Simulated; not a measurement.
**Relaxing CsPbF₃**

Method: DFT PBE, scalar-relativistic, plane waves, PAW. (420 eV cutoff, 6×6×6 k-mesh, Gaussian smearing of 0.02 eV, no spin polarisation)

What was changed: relaxed at 60 GPa.

Spin–orbit coupling is left out, which can shift energies with elements as heavy as these.

Other phases may be more stable at this pressure.

Command:

```bash
dft run input.yaml --threads 1 --pin off --max-ram 2560MiB --backend cpu --events-out ev --progress --plain --runs-dir out
```

Input:

```yaml
crystal:
  lattice:
    - [4.2636708813, 0.0, 0.0]
    - [0.0, 4.2636708813, 0.0]
    - [0.0, 0.0, 4.2636708813]
  atoms:
    - { symbol: Cs, position: [0.5, 0.5, 0.5] }
    - { symbol: Pb, position: [0.0, 0.0, 0.0] }
    - { symbol: F, position: [0.5, 0.0, 0.0] }
    - { symbol: F, position: [0.0, 0.5, 0.0] }
    - { symbol: F, position: [0.0, 0.0, 0.5] }
basis:
  ecutwfc: 420
kpoints:
  mp_grid: { grid: [6, 6, 6] }
hamiltonian:
  xc: pbe
scf:
  occupations: { method: gaussian, width: 0.02 }
output:
  forces: true
  stress: true
  eigenvalues: true
  write_density: true
  write_potential: true
  elf: true
  volumetric_format: npy
relax:
  adjacent_minimum: "off"
  f_tol: 0.008
  max_steps: 50
  cell: { stress_tol: 0.08, p_target: 60.0 }
```

F is the free energy. Steps run on the plane waves of an earlier cell, but the last one, and at times one on the way, on a freshly chosen basis, so a repeated geometry can differ a little in energy. The relaxation lowers the enthalpy F + PV at the target pressure, so F itself can rise.

At step 2 F + PV rises: a step can overshoot before the optimiser corrects it.

Steps:

```
step F − F(1) (eV) largest force component (eV/Å) V (Å³/atom) P (GPa)
   1         0.0000                           0.000       15.502    44.77
   2         4.2422                           0.000       13.343    86.56
   3         1.3700                           0.000       14.639    58.31
   4         1.5366                           0.000       14.548    59.96
   5         1.5450                           0.000       14.548    59.66
   6         1.5797                           0.000       14.529    60.00
   7         1.5797                           0.000       14.529    60.00
```

Relaxed structure:

```yaml
crystal:
  lattice:
    - [4.17256, 0.00000, 0.00000]
    - [0.00000, 4.17256, 0.00000]
    - [0.00000, 0.00000, 4.17256]
  atoms:
    - { symbol: Cs, position: [0.50000, 0.50000, 0.50000] }
    - { symbol: Pb, position: [0.00000, 0.00000, 0.00000] }
    - { symbol: F, position: [0.50000, 0.00000, 0.00000] }
    - { symbol: F, position: [0.00000, 0.50000, 0.00000] }
    - { symbol: F, position: [0.00000, 0.00000, 0.50000] }
```

It takes space group Pm-3m (No. 221, cubic). The conventional cell has a = 4.173 Å, b = 4.173 Å, c = 4.173 Å, α = 90.00°, β = 90.00°, γ = 90.00°. Cs (site symmetry m-3m) has 12 F at 2.95 Å as nearest neighbours. Pb (site symmetry m-3m) is surrounded by 6 F at 2.09 Å. F (site symmetry 4/mmm) has 2 Pb at 2.09 Å as nearest neighbours.

The run converged. Time: 25 s on 1 thread of Arm Neoverse V1, on a shared host, peak memory 0.37 GiB.